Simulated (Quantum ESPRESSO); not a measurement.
# FeBiO3 under changes of volume

One of the cells (12.498 Å³/atom); the others are scaled copies at fixed shape and fractional positions:

```
CELL_PARAMETERS angstrom
2.79380 1.61300 4.62233
-2.79380 1.61300 4.62233
0.00000 -3.22600 4.62233
ATOMIC_POSITIONS crystal
Bi 0.50000 0.50000 0.50000
Bi 0.00000 0.00000 0.00000
Fe 0.27880 0.27880 0.27880
Fe 0.77880 0.77880 0.77880
O 0.55770 0.10270 0.97670
O 0.10270 0.97670 0.55770
O 0.97670 0.55770 0.10270
O 0.05770 0.47670 0.60270
O 0.60270 0.05770 0.47670
O 0.47670 0.60270 0.05770
```

| Item | Value |
| --- | --- |
| Program | Quantum ESPRESSO 7.5 |
| Functional | PBEsol |
| Potentials or basis | PseudoDojo 0.4.1 SR PBEsol standard |
| Cutoff | 1225 eV |
| Density cutoff | 4898 eV |
| k mesh | 2 × 2 × 2 |
| Occupations | fermi-dirac, width 0.05 eV |
| Spin | collinear spin, ferromagnetic start |
| Starting moments | [0.0, 0.0, 3.0, 3.0, 0.0, 0.0, 0.0, 0.0, 0.0, 0.0] μB |

```tsv
volume (Å³/atom)	energy over the lowest point (meV/atom)	pressure (GPa)
11.748	11.94	8.0
11.998	?	?
12.248	0.00	0.0
12.498	2.68	-3.3
12.748	10.34	-6.4
12.998	22.43	-9.0
13.248	38.50	-11.4
```

Task: What does the run at 11.998 Å³/atom give?

Result: Energy over the lowest point 2.86 meV/atom; pressure 3.8 GPa.

Worked out: A Birch-Murnaghan fit of order 3 (a polynomial in V^(-2/3)) to the other rows has its minimum at 12.25 Å³/atom with B0 = V·E''(V) = 174 GPa and B' = 4.5 at fixed shape and positions, which overstates the stiffness. It gives 2.86 meV/atom at 11.998 Å³/atom, against the run's 2.86, and -dE/dV = 3.8 GPa, against 3.8.

Energies are extrapolated to zero smearing.

Caveats: all runs use coarse meshes; only a ferromagnetic start was run, and an antiferromagnetic order may lie lower in energy.

Cost: 7 timed runs behind this (PBEsol single point; inputs of 10 atoms) needed 76 s to 1.9 min of wall time each (median 97 s), on 2 MPI ranks of Intel Xeon Platinum 8259CL (Skylake/Cascade Lake). Launch command: `OMP_NUM_THREADS=1 mpirun -n 2 pw.x -in pw.in > pw.out`. The hosts were shared, so the times are rough.
